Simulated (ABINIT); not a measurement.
Here is an ABINIT 10.8.3 (patched build) calculation.

File run.abi:

```
# Datasets: ground state, then fixed potential
ndtset 2

# Pseudopotentials
pp_dirpath "./"
pseudos "Hg.upf, S.upf"

# Structure
acell 3*1.0
rprim
     0.0000000000     5.5290551817     5.5290551817
     5.5290551817     0.0000000000     5.5290551817
     5.5290551817     5.5290551817     0.0000000000
ntypat 2
znucl 80 16
natom 2
typat 1 2
xcart
     0.0000000000     0.0000000000     0.0000000000
     8.2935827726     8.2935827726     8.2935827726

# Plane-wave basis
ecut 897.975746 eV

# Exchange and correlation
ixc -109134

# Bands and occupations
occopt 3
tsmear 0.05 eV

# SCF cycle
nstep 100

# Output
iomode 3
prtwf 0
prteig 0
prtebands 0
prtden1 1

# Dataset 1
kptopt1 1
ngkpt1 8 8 8
nshiftk1 1
shiftk1 0.0 0.0 0.0
nband1 17
tolvrs1 1.0e-10

# Dataset 2: bands along G-X-W-K-G-L-U-W-L-K
iscf2 -2
getden2 1
nband2 21
nbdbuf2 2
tolwfr2 1.0e-12
kptopt2 -9
ndivsm2 6
prteig2 1
kptbounds2
     0.0000000000     0.0000000000     0.0000000000
     0.5000000000     0.0000000000     0.5000000000
     0.5000000000     0.2500000000     0.7500000000
     0.3750000000     0.3750000000     0.7500000000
     0.0000000000     0.0000000000     0.0000000000
     0.5000000000     0.5000000000     0.5000000000
     0.6250000000     0.2500000000     0.6250000000
     0.5000000000     0.2500000000     0.7500000000
     0.5000000000     0.5000000000     0.5000000000
     0.3750000000     0.3750000000     0.7500000000
```

Potentials or basis: PseudoDojo NC SR PBE v0.4.1 standard.

Command:

```console
$ abinit run.abi > log 2>&1
```

(1) Predict the pressure.

(2) Estimate the band gap on the k mesh.

Results:

(1) 4.1 GPa.

(2) none (metal or under the smearing width).

Caveat: the potentials were made for another functional, which shifts forces and pressure; spin-orbit coupling is left out, which moves the levels of the heavy elements.

Timing: the PW91 band structure behind this (2 atoms in its input) took 2.4 min of wall time on one thread of Intel Xeon 6975P-C (Granite Rapids). The host was shared, so the time is rough.
